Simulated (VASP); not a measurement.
# BaO2 (I4/mmm) in VASP: settings compared

The runs below take BaO2 through band structure, chemical shielding, with PW91, HSE06, PBEsol+rVV10.

Everything below comes from runs of VASP 6.6.1. Logs are shortened: lines on timing, memory, paths and dates and some standing lists are left out, and cuts for length are marked.

### 1 Starting point

Symmetry: I4/mmm, No. 139, tetragonal system. Conventional cell: a = 3.802 Å, b = 3.802 Å, c = 6.779 Å, α = 90.00°, β = 90.00°, γ = 90.00°. Ba (site symmetry 4/mmm) has 10 O at 2.65 to 2.79 Å as nearest neighbours. O (site symmetry 4mm) is surrounded by 1 O at 1.48 Å.

### 2 Band structure, PW91

Input file INCAR:

```
PREC = Accurate
ENCUT = 520
EDIFF = 1E-7
ISMEAR = -1
SIGMA = 0.05
LREAL = False
LASPH = True
NELM = 60
ALGO = Fast
ISIF = 2
LWAVE = False
LCHARG = False
GGA = 91
NBANDS = 18
```

Input file KPOINTS:

```
Automatic mesh
0
Gamma
  10 10 10
```

Input file POSCAR:

```
BaO2
1.0
   -1.9008000000      1.9008000000      3.3893000000
    1.9008000000     -1.9008000000      3.3893000000
    1.9008000000      1.9008000000     -3.3893000000
Ba O
1 2
Direct
    0.0000000000      0.0000000000      0.0000000000
    0.6093000000      0.6093000000      0.0000000000
    0.3907000000      0.3907000000      0.0000000000
```

Input file KPOINTS_OPT:

```
path GXYSGZS1NPY1Z,XP
20
line-mode
reciprocal
 0.0000000000  0.0000000000  0.0000000000  G
 0.0000000000  0.0000000000  0.5000000000  X

 0.0000000000  0.0000000000  0.5000000000  X
-0.1572616499  0.1572616499  0.5000000000  Y

-0.1572616499  0.1572616499  0.5000000000  Y
-0.3286308249  0.3286308249  0.3286308249  S

-0.3286308249  0.3286308249  0.3286308249  S
 0.0000000000  0.0000000000  0.0000000000  G

 0.0000000000  0.0000000000  0.0000000000  G
 0.5000000000  0.5000000000 -0.5000000000  Z

 0.5000000000  0.5000000000 -0.5000000000  Z
 0.3286308249  0.6713691751 -0.3286308249  S1

 0.3286308249  0.6713691751 -0.3286308249  S1
 0.0000000000  0.5000000000  0.0000000000  N

 0.0000000000  0.5000000000  0.0000000000  N
 0.2500000000  0.2500000000  0.2500000000  P

 0.2500000000  0.2500000000  0.2500000000  P
 0.5000000000  0.5000000000 -0.1572616499  Y1

 0.5000000000  0.5000000000 -0.1572616499  Y1
 0.5000000000  0.5000000000 -0.5000000000  Z

 0.0000000000  0.0000000000  0.5000000000  X
 0.2500000000  0.2500000000  0.2500000000  P
```

Potentials or basis: VASP PAW PBE potentials, release 64 (Ba_sv, O).

Command:

```sh
$ cat potpaw_PBE.64/Ba_sv/POTCAR potpaw_PBE.64/O/POTCAR > POTCAR
$ mpirun -np 1 vasp_std > vasp.out
```

OUTCAR:

```text
PREC = Accurate
   ENCUT = 520
   EDIFF = 1E-7
   ISMEAR = -1
   LREAL = False
   LASPH = True
   NELM = 60
   ISIF = 2
   GGA = 91

 ion  position               nearest neighbor table
   1  0.000  0.000  0.000-   2 2.65   3 2.65   2 2.79   2 2.79   2 2.79   3 2.79   3 2.79   3 2.79
                             2 2.79   3 2.79
   2  0.609  0.609  0.000-   3 1.48   1 2.65   1 2.79   1 2.79   1 2.79   1 2.79
   3  0.391  0.391  0.000-   2 1.48   1 2.65   1 2.79   1 2.79   1 2.79   1 2.79

  LATTYP: Found a body centered tetragonal cell.
 ALAT       =     3.8016000000
 C/A-ratio  =     1.7830913300

  Lattice vectors:

 A1 = (  -1.9008000000,   1.9008000000,   3.3893000000)
 A2 = (   1.9008000000,  -1.9008000000,   3.3893000000)
 A3 = (   1.9008000000,   1.9008000000,  -3.3893000000)

Analysis of symmetry for initial positions (statically):
=====================================================================
 Subroutine PRICEL returns:
 Original cell was already a primitive cell.

 Routine SETGRP: Setting up the symmetry group for a
 body centered tetragonal supercell.

 Subroutine GETGRP returns: Found 16 space group operations
 (whereof 16 operations were pure point group operations)
 out of a pool of 16 trial point group operations.

The static configuration has the point symmetry D_4h.

Analysis of symmetry for dynamics (positions and initial velocities):
=====================================================================
 Subroutine PRICEL returns:
 Original cell was already a primitive cell.

 Routine SETGRP: Setting up the symmetry group for a
 body centered tetragonal supercell.

 Subroutine GETGRP returns: Found 16 space group operations
 (whereof 16 operations were pure point group operations)
 out of a pool of 16 trial point group operations.

The dynamic configuration has the point symmetry D_4h.

 Subroutine INISYM returns: Found 16 space group operations
 (whereof 16 operations are pure point group operations),
 and found     1 'primitive' translations

----------------------------------------------------------------------------------------

                                     Primitive cell

  volume of cell :      48.9827

  direct lattice vectors                    reciprocal lattice vectors
    -1.900800000  1.900800000  3.389300000     0.000000000  0.263047138  0.147523087
     1.900800000 -1.900800000  3.389300000     0.263047138  0.000000000  0.147523087
     1.900800000  1.900800000 -3.389300000     0.263047138  0.263047138  0.000000000

  length of vectors
     4.325902885  4.325902885  4.325902885     0.301590547  0.301590547  0.372004830

  position of ions in fractional coordinates (direct lattice)
     0.000000000  0.000000000  0.000000000
     0.609300000  0.609300000  0.000000000
     0.390700000  0.390700000  0.000000000

  ion indices of the primitive-cell ions
   primitive index   ion index
                 1           1
                 2           2
                 3           3

----------------------------------------------------------------------------------------

 KPOINTS: Automatic mesh

Automatic generation of k-mesh.
 Grid dimensions read from file:
 generate k-points for:   10   10   10

 Generating k-lattice:

  Cartesian coordinates                     Fractional coordinates (reciprocal lattice)
     0.000000000  0.026304714  0.014752309     0.100000000  0.000000000 -0.000000000
     0.026304714  0.000000000  0.014752309     0.000000000  0.100000000 -0.000000000
     0.026304714  0.026304714  0.000000000     0.000000000  0.000000000  0.100000000

  Length of vectors
     0.030159055  0.030159055  0.037200483

  Shift w.r.t. Gamma in fractional coordinates (k-lattice)
     0.000000000  0.000000000  0.000000000

 Subroutine IBZKPT returns following result:
 ===========================================

 Found    102 irreducible k-points:

 Following reciprocal coordinates:
            Coordinates               Weight
  0.000000  0.000000  0.000000      1.000000
  0.100000  0.000000  0.000000      8.000000
  0.200000  0.000000  0.000000      8.000000
  0.300000  0.000000 -0.000000      8.000000
  0.400000 -0.000000  0.000000      8.000000
  0.500000  0.000000  0.000000      4.000000
[... 16 lines left out ...]
  0.300000  0.300000 -0.000000      8.000000
  0.400000  0.300000 -0.000000     16.000000
 [... further k-points ...]
   k-points           NKPTS =    102   k-points in BZ     NKDIM =    102   number of bands    NBANDS=     18
   number of dos      NEDOS =    301   number of ions     NIONS =      3
   total plane-waves  NPLWV =  32768
   dimension x,y,z NGX =    32 NGY =   32 NGZ =   32
   dimension x,y,z NGXF=    64 NGYF=   64 NGZF=   64
   ions per type =               1   2
   NGX,Y,Z   is equivalent  to a cutoff of  12.30, 12.30, 12.30 a.u.
   NGXF,Y,Z  is equivalent  to a cutoff of  24.60, 24.60, 24.60 a.u.
 SYSTEM =  unknown system
   PREC   = accura    normal or accurate (medium, high low for compatibility)
   ISTART =      0    job   : 0-new  1-cont  2-samecut
   ICHARG =      2    charge: 1-file 2-atom 10-const
   ISPIN  =      1    spin polarized calculation?
   LNONCOLLINEAR =      F non collinear calculations
   LSORBIT =      F    spin-orbit coupling
   LASPH  =      T    aspherical Exc in radial PAW
   ENCUT  =  520.0 eV  38.22 Ry    6.18 a.u.   8.04  8.04  8.04*2*pi/ulx,y,z
   NELM   =     60;   NELMIN=  2; NELMDL= -5     # of ELM steps
   EDIFF  = 0.1E-06   stopping-criterion for ELM
   LREAL  =      F    real-space projection
   EDIFFG = 0.1E-05   stopping-criterion for IOM
   NSW    =      0    number of steps for IOM
   IBRION =     -1    ionic relax: 0-MD 1-quasi-New 2-CG
   NFREE  =      0    steps in history (QN), initial steepest desc. (CG)
   ISIF   =      2    stress and relaxation
   ISYM   =      2    0-nonsym 1-usesym 2-fastsym
   POTIM  = 0.5000    time-step for ionic-motion
   TEBEG  =    0.0;   TEEND  =   0.0 temperature during run
   PSTRESS=    0.0 pullay stress
   NELECT =      22.0000    total number of electrons
   NUPDOWN=      -1.0000    fix difference up-down
   EMIN   =  10.00;   EMAX   =-10.00  energy-range for DOS
   EFERMI =   0.00;   METHOD = LEGACY
   ISMEAR =    -1;   SIGMA  =   0.05  broadening in eV -4-tet -1-fermi 0-gaus
   EFERMI_NEDOS =   21; number of points for ismear=-14 and -15
   IALGO  =     68    algorithm
   IMIX   =      4    mixing-type and parameters
     AMIX     =   0.40;   BMIX     =  1.00
     AMIX_MAG =   1.60;   BMIX_MAG =  1.00
  volume/ion in A,a.u.               =      16.33       110.18
  Fermi-wavevector in a.u.,A,eV,Ry     =   1.253723  2.369192 21.385913  1.571820
  Thomas-Fermi vector in A             =   2.387562
   LORBIT       =      0    0 simple, 1 ext, 2 COOP (PROOUT), +10 PAW based schemes
   GGA     = 91    functional components
   LHFCALC =     F    Hartree Fock is set to
   AEXX    =    0.0000 exact exchange contribution
   IVDW    =     0    specifies the selected vdW correction
   LEPSILON=     F    determine dielectric tensor
   LRPA    =     F    only Hartree local field effects (RPA)
 non-spin polarized calculation
 RMM-DIIS sequential band-by-band and
  energy-cutoff  :      520.00
  volume of cell :       48.98
 maximum number of plane-waves:      1331
   NGX = 17   NGY = 17   NGZ = 17

 number of electron      21.9999997 magnetization

 Free energy of the ion-electron system (eV)
  ---------------------------------------------------
  ext. energy  EPLUGINS =         0.00000000
  ---------------------------------------------------
  free energy    TOTEN  =       -17.51763354 eV

  energy without entropy =      -17.51763354  energy(sigma->0) =      -17.51763354

 E-fermi :   3.4742     XC(G=0): -10.0668

 val. band max:        2.4568748522   @ k =   0.5000   0.5000   0.5000
 cond. band min:       4.6198509254   @ k =   0.5000   0.5000   0.5000
 fundamental gap:      2.1629760731
 Fermi energy:         3.4741860732

 k-point     1 :       0.0000    0.0000    0.0000
  band No.  band energies     occupation
      1     -23.7791      2.00000
      2     -18.1642      2.00000
      3     -11.8438      2.00000
      4      -8.5285      2.00000
      5      -8.5204      2.00000
      6      -8.5204      2.00000
[... 10 lines left out ...]
     17      10.3184      0.00000
     18      10.3184      0.00000

 k-point     2 :       0.1000    0.0000    0.0000
  band No.  band energies     occupation
      1     -23.7529      2.00000
      2     -18.2021      2.00000
      3     -11.8609      2.00000
      4      -8.5859      2.00000
      5      -8.5498      2.00000
      6      -8.5036      2.00000
[... 10 lines left out ...]
     17      10.0975      0.00000
     18      10.2677      0.00000

 k-point     3 :       0.2000    0.0000    0.0000
  band No.  band energies     occupation
      1     -23.6825      2.00000
      2     -18.3031      2.00000
      3     -11.9056      2.00000
      4      -8.7258      2.00000
      5      -8.6233      2.00000
      6      -8.4581      2.00000
[... 10 lines left out ...]
     17      10.5047      0.00000
     18      10.6973      0.00000

 k-point     4 :       0.3000    0.0000   -0.0000
  band No.  band energies     occupation
      1     -23.5917      2.00000
      2     -18.4323      2.00000
      3     -11.9607      2.00000
      4      -8.8815      2.00000
      5      -8.7081      2.00000
      6      -8.3986      2.00000
[... 10 lines left out ...]
     17      11.1953      0.00000
     18      11.4651      0.00000

 k-point     5 :       0.4000   -0.0000    0.0000
  band No.  band energies     occupation
      1     -23.5148      2.00000
      2     -18.5406      2.00000
      3     -12.0051      2.00000
      4      -8.9966      2.00000
      5      -8.7719      2.00000
      6      -8.3476      2.00000
[... 10 lines left out ...]
     17      11.7751      0.00000
     18      12.3020      0.00000

 k-point     6 :       0.5000    0.0000    0.0000
  band No.  band energies     occupation
      1     -23.4845      2.00000
      2     -18.5830      2.00000
      3     -12.0221      2.00000
      4      -9.0384      2.00000
      5      -8.7952      2.00000
      6      -8.3274      2.00000
[... 307 lines left out ...]
 k-point    21 :      -0.3000    0.2000    0.0000
  band No.  band energies     occupation
      1     -23.5577      2.00000
      2     -18.4160      2.00000
      3     -12.0414      2.00000
      4      -8.9790      2.00000
      5      -8.6228      2.00000
      6      -8.4933      2.00000
[... 10 lines left out ...]
     17      10.5050      0.00000
     18      11.6691      0.00000

 k-point    22 :      -0.2000    0.2000    0.0000
  band No.  band energies     occupation
      1     -23.6289      2.00000
      2     -18.3475      2.00000
      3     -11.9761      2.00000
      4      -8.8607      2.00000
      5      -8.4799      2.00000
      6      -8.4635      2.00000
[... 10 lines left out ...]
     17      10.0318      0.00000
     18      11.1659      0.00000

 k-point    23 :       0.3000    0.3000   -0.0000
  band No.  band energies     occupation
      1     -23.4537      2.00000
      2     -18.4890      2.00000
      3     -12.1401      2.00000
      4      -9.3860      2.00000
      5      -8.8241      2.00000
      6      -8.7669      2.00000
[... 10 lines left out ...]
     17      12.0211      0.00000
     18      13.7389      0.00000

 k-point    24 :       0.4000    0.3000   -0.0000
  band No.  band energies     occupation
      1     -23.4187      2.00000
      2     -18.4902      2.00000
      3     -12.1924      2.00000
      4      -9.5071      2.00000
      5      -9.0060      2.00000
      6      -8.6289      2.00000
[... 10 lines left out ...]
     17      12.0843      0.00000
     18      14.1390      0.00000

 [... further k-points ...]
[... 5 lines left out ...]
  --------------------------------------------------------------------------------------
  -------------------------------------------------------------------------------------
  Total        1.2741534      1.2741534      1.9567744      0.0000000      0.0000000      0.0000000
  in kB       41.6763282     41.6763282     64.0042011      0.0000000      0.0000000      0.0000000
  external PRESSURE =      49.1189525 kB  Pullay stress =       0.0000000 kB

 VOLUME and BASIS-vectors are now :
 -----------------------------------------------------------------------------
  energy-cutoff  :      520.00
  volume of cell :       48.98
      direct lattice vectors                 reciprocal lattice vectors
    -1.900800000  1.900800000  3.389300000     0.000000000  0.263047138  0.147523087
     1.900800000 -1.900800000  3.389300000     0.263047138  0.000000000  0.147523087
     1.900800000  1.900800000 -3.389300000     0.263047138  0.263047138  0.000000000

 POSITION                                       TOTAL-FORCE (eV/Angst)
 -----------------------------------------------------------------------------------
      0.00000      0.00000      0.00000         0.000000      0.000000     -0.000000
      0.00000      0.00000      4.13020        -0.000000     -0.000000      0.339501
      0.00000      0.00000      2.64840         0.000000      0.000000     -0.339501
 -----------------------------------------------------------------------------------
    total drift:                                0.000000      0.000000     -0.000000

  FREE ENERGIE OF THE ION-ELECTRON SYSTEM (eV)
  ---------------------------------------------------
  free  energy   TOTEN  =       -17.5176335369 eV

  energy  without entropy=      -17.5176335368  energy(sigma->0) =      -17.51763354
```

Wall time 2.5 min (1 thread of Intel Xeon 6975P-C (Granite Rapids), shared host); peak memory 0.27 GiB.

Results:

| Item | Value |
| --- | --- |
| Free energy | -17.5176 eV |
| Pressure | 4.9 GPa |
| Largest force | 0.340 eV/Å |
| Band gap on the k mesh | 2.16 eV, direct |
| Band gap along the path | 2.16 eV, direct |

Forces in eV/Å, atoms in the order of the input:
```
Ba   0.000  0.000  0.000
O    0.000  0.000  0.340
O    0.000  0.000 -0.340
```

Levels at the corners of the path, in eV from the valence-band top:
```csv
point,band 7,band 8,band 9,band 10,band 11,band 12,band 13,band 14,band 15,band 16
Γ,-6.28,-3.47,-3.47,-1.18,-1.18,3.32,4.72,5.18,7.29,7.32
X,-5.69,-3.19,-3.11,-2.29,-0.24,4.90,6.37,6.59,7.96,9.03
X,-5.69,-3.19,-3.11,-2.29,-0.24,4.90,6.37,6.59,7.96,9.03
Y,-5.60,-4.01,-3.28,-1.56,-0.18,4.77,6.00,6.80,7.42,8.04
Y,-5.60,-4.01,-3.28,-1.56,-0.18,4.77,6.00,6.80,7.42,8.04
S,-5.52,-4.40,-4.30,-0.28,-0.17,4.54,4.55,5.68,7.70,7.73
S,-5.52,-4.40,-4.30,-0.28,-0.17,4.54,4.55,5.68,7.70,7.73
Γ,-6.28,-3.47,-3.47,-1.18,-1.18,3.32,4.72,5.18,7.29,7.32
Γ,-6.28,-3.47,-3.47,-1.18,-1.18,3.32,4.72,5.18,7.29,7.32
Z,-5.30,-3.46,-3.46,0.00,0.00,2.16,4.41,5.99,8.01,8.65
Z,-5.30,-3.46,-3.46,0.00,0.00,2.16,4.41,5.99,8.01,8.65
S1,-5.52,-4.40,-4.30,-0.28,-0.17,4.54,4.55,5.68,7.70,7.73
S1,-5.52,-4.40,-4.30,-0.28,-0.17,4.54,4.55,5.68,7.70,7.73
N,-4.88,-4.73,-4.59,-0.45,-0.33,3.13,5.00,6.02,7.19,9.27
N,-4.88,-4.73,-4.59,-0.45,-0.33,3.13,5.00,6.02,7.19,9.27
P,-4.85,-3.24,-3.24,-1.19,-1.19,3.50,6.53,6.53,6.62,10.02
P,-4.85,-3.24,-3.24,-1.19,-1.19,3.50,6.53,6.53,6.62,10.02
Y1,-5.60,-4.01,-3.28,-1.56,-0.18,4.77,6.00,6.80,7.42,8.04
Y1,-5.60,-4.01,-3.28,-1.56,-0.18,4.77,6.00,6.80,7.42,8.04
Z,-5.30,-3.46,-3.46,0.00,0.00,2.16,4.41,5.99,8.01,8.65
X,-5.69,-3.19,-3.11,-2.29,-0.24,4.90,6.37,6.59,7.96,9.03
P,-4.85,-3.24,-3.24,-1.19,-1.19,3.50,6.53,6.53,6.62,10.02
```

Caveat: the PAW data sets were made with another functional, which shifts forces and pressure a little; spin-orbit coupling is left out, which moves the levels of the heavy elements.

(Continued in part 2 of 2.)
